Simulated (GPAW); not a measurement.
A run of GPAW 26.7.0:

File run.py:

```python
from ase import Atoms
from ase.dft.bandgap import bandgap
from ase.io import write
from gpaw import GPAW, PW
from gpaw.response.df import DielectricFunction

atoms = Atoms(['O', 'Li', 'Li'],
              cell=[[0.0, 2.3268543819, 2.3268543819],
                    [2.3268543819, 0.0, 2.3268543819],
                    [2.3268543819, 2.3268543819, 0.0]],
              scaled_positions=[[0.0, 0.0, 0.0],
                                [0.25, 0.25, 0.25],
                                [0.75, 0.75, 0.75]],
              pbc=True)

calc = GPAW(mode=PW(600),
            xc='GLLBSC',
            kpts={'size': (8, 8, 8), 'gamma': True},
            occupations={'name': 'fermi-dirac', 'width': 0.001},
            nbands=12,
            convergence={'density': 1e-06},
            maxiter=150,
            txt='gpaw.txt')
atoms.calc = calc
energy = atoms.get_potential_energy()
calc.write('gs.gpw')
write('result.traj', atoms)
print('Fermi level:', round(calc.get_fermi_level(), 4), 'eV')
print(f'Gap: {bandgap(calc)[0]:.4f} eV, direct: {bandgap(calc, direct=True)[0]:.4f} eV')

dense = calc.fixed_density(kpts={'size': (25, 25, 25), 'gamma': True},
                           nbands=34, convergence={'bands': 28, 'eigenstates': 1e-7},
                           update_fermi_level=True, txt='dense.txt')
dense.write('dense.gpw', mode='all')

df = DielectricFunction('dense.gpw', frequencies={'type': 'nonlinear', 'domega0': 0.05, 'omega2': 10},
                        eta=0.1, ecut=50, nbands=28, intraband=False, txt='df.txt')
for direction in ['x']:
    df.get_dielectric_function(xc='RPA', direction=direction, filename=f'df_{direction}.csv')
    e0, e = df.get_macroscopic_dielectric_constant(xc='RPA', direction=direction)
    print(f'{direction}: static eps {e0:.4f} without, {e:.4f} with local fields')
```

Potentials or basis: the program's PAW data sets (release 1.2.1) made for this functional, pw.

The run is started by

```sh
$ OMP_NUM_THREADS=1 python run.py
```

Hardware: 1 thread of Arm Neoverse V1, with other jobs on the host.

Question: Estimate the wall time of this run.

Answer: Run time: 3.7 min on 1 thread of Arm Neoverse V1, on a shared host, peak memory 0.51 GiB. Counts: scf iterations 28.
